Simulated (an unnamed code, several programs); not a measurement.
A 5-atom cell of Ag3SI started from a crystallographic database, relaxed with r2SCAN in the unnamed code (plane waves, PAW): space group R3 (No. 146), trigonal; conventional cell a = 6.921 Å, c = 8.545 Å, 23.63 Å³ an atom. Ag has 2 S at 2.54–2.58 Å and 2 I at 3.02–3.23 Å; S has 6 Ag at 2.54–2.58 Å; I has 6 Ag at 3.02–3.23 Å. The cell was then scaled with its shape and fractional coordinates held, which makes it stiffer than a relaxed compression. Calculated for a static, non-magnetic cell.

```tsv
V (Å³/atom)	E (meV/atom)
22.211	16.66
22.920	3.87
23.629	0.00
25.047	13.25
```

(1) Pass a cubic E = c₀ + c₁u + c₂u² + c₃u³, with u = V − 23.452 Å³, through these points.

(2) Where is the minimum, and what bulk modulus follows?

(3) Predict the energy and the pressure at the withheld volume, 24.338 Å³.

Answers

(1) c₀ = 0.21, c₁ = -2.542, c₂ = 7.796, c₃ = -0.6746 (meV and Å³).

(2) dE/du = 0 at u = +0.167, so V₀ = 23.62 Å³. B = V₀ d²E/dV² = 23.62 × (2c₂ + 6c₃u) = 23.62 × 14.917 = 352 meV/Å³, and 1 meV/Å³ is 0.16022 GPa: 56 GPa. A third-order Birch-Murnaghan fit to all five points gives 23.62 Å³ and 56 GPa.

(3) With u = +0.886: E ≈ 3.61 meV and P = −dE/dV ≈ -1.55 GPa. The run gives 3.56 meV and, from its stress, -1.54 GPa.

Timing: 5 of the runs behind this (r2SCAN single point; inputs of 5 atoms) took 6.4 to 8.2 s of wall time each (median 6.5 s), on 2 threads of Arm Neoverse V2. Launch command: `dft run input.yaml --threads 2 --pin off --max-ram 3686MiB --backend cpu --events-out ev --progress --plain --runs-dir out`. The hosts were shared with other jobs. The unnamed code was a development build.
